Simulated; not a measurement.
## Trial inputs on Au

The reference input for the program (plane-wave DFT with PAW):

```yaml
crystal:
  lattice:
    - [1.411309965, -2.555933025, 0.0]
    - [1.411309965, 2.555933025, 0.0]
    - [0.0, 0.0, 4.89316961]
  atoms:
    - { symbol: Au, position: [0.66532797, 0.33467203, 0.25] }
    - { symbol: Au, position: [0.33467203, 0.66532797, 0.75] }
basis:
  ecutwfc: 420
kpoints:
  mp_grid: { grid: [6, 6, 4] }
hamiltonian:
  xc: pbe
scf:
  occupations: { method: gaussian, width: 0.1 }
output:
  forces: true
  stress: true
  eigenvalues: true
```

Command:

```bash
dft run input.yaml --threads 1 --pin off --max-ram 1331MiB --backend cpu --events-out ev --progress --plain --runs-dir out
```

The run converges in 6 SCF iterations on 39 irreducible k-points: pressure 3.38 GPa, largest force 0.027 eV/Å, no gap.

The inputs are trials, many of them unsound on purpose. Their numbers show the effect of the settings and aren't properties of the material. Each trial's input is given as a difference from the reference's; energies are extrapolated to zero smearing where there is one, and pressure is positive in compression. Charged cells sit in a uniform background, and their pressures hang on that convention.

Trial 1:

```diff
 crystal:
+  symmetry: { tolerance: 0.01 }
 basis:
-  ecutwfc: 420
+  ecutwfc: "20 Ry"
 kpoints:
-  mp_grid: { grid: [6, 6, 4] }
+  mp_grid: { kspacing: 0.78 }
 hamiltonian:
+  hubbard: { sites: [{ species: Au, l: d, u: 5.5, j: 0.8 }] }
 scf:
-  occupations: { method: gaussian, width: 0.1 }
+  occupations: { method: fixed }
+  n_extra_bands: 0
+  max_iter: 30
+  convergence: { dr2_threshold: "1e-4 eV" }
 output:
-  forces: true
-  stress: true
+  forces: false
+  stress: false
```

The run converges in 6 SCF iterations on 14 irreducible k-points: no gap. It warns that bands overlap at the filling; that the cutoff lies under the recommended one, 420 eV for these potentials; that the bands looked metallic on the way. Under a U the state reached may not be the lowest.

Trial 2:

```diff
+total_charge: -40
 scf:
+  max_iter: 74
```

The run converges in 10 SCF iterations on 39 irreducible k-points: pressure 2208 GPa (with the neutralising background of the charged cell), largest force 0.664 eV/Å, no gap.

Trial 3:

```diff
+total_charge: 2
 kpoints:
-  mp_grid: { grid: [6, 6, 4] }
+  mp_grid: { grid: [1, 4, 1], shift: [0.25, 0.25, 0.25] }
 hamiltonian:
-  xc: pbe
+  xc: pbesol
 scf:
-  occupations: { method: gaussian, width: 0.1 }
+  occupations: { method: gaussian, width: 0.11 }
+  max_iter: 80
+  convergence: { dr2_threshold: "1e-4 eV" }
```

The run converges in 7 SCF iterations on 4 irreducible k-points: pressure -30.07 GPa (with the neutralising background of the charged cell), largest force 0.336 eV/Å, no gap. It warns that the SCF threshold is loose for the forces; that the SCF threshold is loose for the stress; that the mesh lowers the symmetry.

Trial 4:

```diff
 hamiltonian:
+  dispersion: d4
+  pseudopotentials: { kind: nc, source: vasp }
 scf:
-  occupations: { method: gaussian, width: 0.1 }
+  occupations: { method: fermi_dirac, width: 0.038 }
+  n_extra_bands: 1
+  max_iter: 300
```

The program refuses the input:

```text
Error: YAML parse error: error: line 16 column 41: unknown variant `vasp`, expected one of jth, dft, spms
```

Next try, with these keys changed back:

```diff
 hamiltonian:
-  pseudopotentials: { kind: nc, source: vasp }
```

The run converges in 6 SCF iterations on 39 irreducible k-points: pressure -2.14 GPa, largest force 0.025 eV/Å, no gap.

Trial 5:

```diff
 kpoints:
-  mp_grid: { grid: [6, 6, 4] }
+  mp_grid: { kspacing: 0.69 }
 hamiltonian:
-  xc: pbe
+  xc: lda
+  hubbard: { sites: [{ species: Au, l: d, u_eff: 5.1 }] }
 scf:
+  convergence: { dr2_threshold: "1e-11 eV" }
+magnetization:
+  spin_polarized: true
```

The run converges in 11 SCF iterations on 14 irreducible k-points: pressure -5.35 GPa, largest force 0.154 eV/Å, no gap, cell moment 0.00 μB. It warns that the count of filled bands differs between k-points; that no starting moments were given.

Trial 6:

```diff
-basis:
-  ecutwfc: 420
+basis: {}
 kpoints:
-  mp_grid: { grid: [6, 6, 4] }
+  mp_grid: { grid: [4, 4, 2] }
 hamiltonian:
-  xc: pbe
+  xc: rpbe
 scf:
-  occupations: { method: gaussian, width: 0.1 }
+  occupations: { method: cold, width: 0.036 }
+  self_checks: high
```

The run converges in 6 SCF iterations on 14 irreducible k-points: pressure 7.91 GPa, largest force 0.216 eV/Å, no gap. Forces of RPBE on these PAW sets can be off by 10 %.

Trial 7:

```diff
 scf:
-  occupations: { method: gaussian, width: 0.1 }
+  occupations: { method: tetrahedron_uncorrected }
```

The run converges in 6 SCF iterations on 39 irreducible k-points: energy 157 meV per atom above the reference, pressure 4.19 GPa, largest force 0.005 eV/Å, no gap. It warns that the printed bands weren't solved further after the SCF.

Trial 8:

```diff
 hamiltonian:
-  xc: pbe
+  xc: hse03
 scf:
+  lower_state_search: "off"
+  max_iter: 40
```

The program refuses the input:

```text
Error: YAML parse error: error: line 14 column 7: hamiltonian.xc: unknown variant `hse03`, expected one of `lda`, `lda-pw`, `pw92`, `pbe`, `pbesol`, `rpbe`, `revpbe`, `blyp`, `pbe0`, `revpbe0`, `b3lyp`, `b3lyp5`, `hse06`, `wpbeh`, `hiss`, `lc_wpbe`, `cam_b3lyp`, `hf`, `r2scan` …
```

Next try, with these keys changed back:

```diff
 hamiltonian:
-  xc: hse03
+  xc: pbe
```

The run converges in 6 SCF iterations on 39 irreducible k-points: the reference's energy to 0.01 meV per atom, pressure 3.38 GPa, largest force 0.027 eV/Å, no gap.

Wall-clock times with 2 atoms in the input, where recorded: RPBE single point, 2.6 s; PBEsol single point, 2.9 s; PBE+U single point, 3.1 s; PBE single point (4 runs), 3.9 to 15 s each; PBE+D4 single point, 4.9 s; LDA+U single point, 5.5 s. They ran on one thread (processor not recorded). This isn't a like-for-like benchmark. The program was a development build.
